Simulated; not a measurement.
# Al₃Cu (Pm-3m), rigid cleavage

The calculation used an electronic-structure code, DFT PBEsol, scalar-relativistic, plane waves, PAW. Cutoff 420 eV, Γ-centred 12×9×5 k-points, Gaussian smearing of 0.15 eV. No spin polarisation. Energies are free energies at this smearing, counted from the undisturbed cell; pressure is positive in compression.

Zero of the scan (relaxed at this level; it needn't be the usual structure):

```
CELL_PARAMETERS angstrom
0.00000 0.00000 -3.89235
-3.89235 3.89235 0.00000
7.78471 7.78471 0.00000
ATOMIC_POSITIONS crystal
Al 0.50000 0.75000 0.31250
Al 0.50000 0.25000 0.56250
Al 0.50000 0.75000 0.81250
Al 0.50000 0.25000 0.06250
Al 0.50000 0.75000 0.06250
Al 0.50000 0.25000 0.31250
Al 0.50000 0.75000 0.56250
Al 0.50000 0.25000 0.81250
Al 0.00000 0.00000 0.18750
Al 0.00000 0.50000 0.43750
Al 0.00000 0.00000 0.68750
Al 0.00000 0.50000 0.93750
Cu 0.00000 0.50000 0.18750
Cu 0.00000 0.00000 0.43750
Cu 0.00000 0.50000 0.68750
Cu 0.00000 0.00000 0.93750
```

The cut lies on the cell's a–b face, a (1 1 0) plane (indices in the standard cell, whose axes needn't be the Cartesian ones shown) of area 21.43 Å², between layers 1.38 Å apart. Vector c is lengthened by d along the normal with the atoms' Cartesian places fixed: one unrelaxed cut a cell. The cell is metallic on the mesh throughout.

| d (Å) | energy (J/m²) | traction dE/dd (GPa) |
| --- | --- | --- |
| 0.00 | 0.00 | 0.3 |
| 0.50 | 0.43 | 12.6 |
| 1.00 | 1.06 | 12.0 |
| 2.00 | 1.95 | 5.9 |
| 3.00 | 2.31 | 1.9 |

Cost: 5 runs of about 17 core-minutes in all, on Arm Neoverse V2 (shared hosts).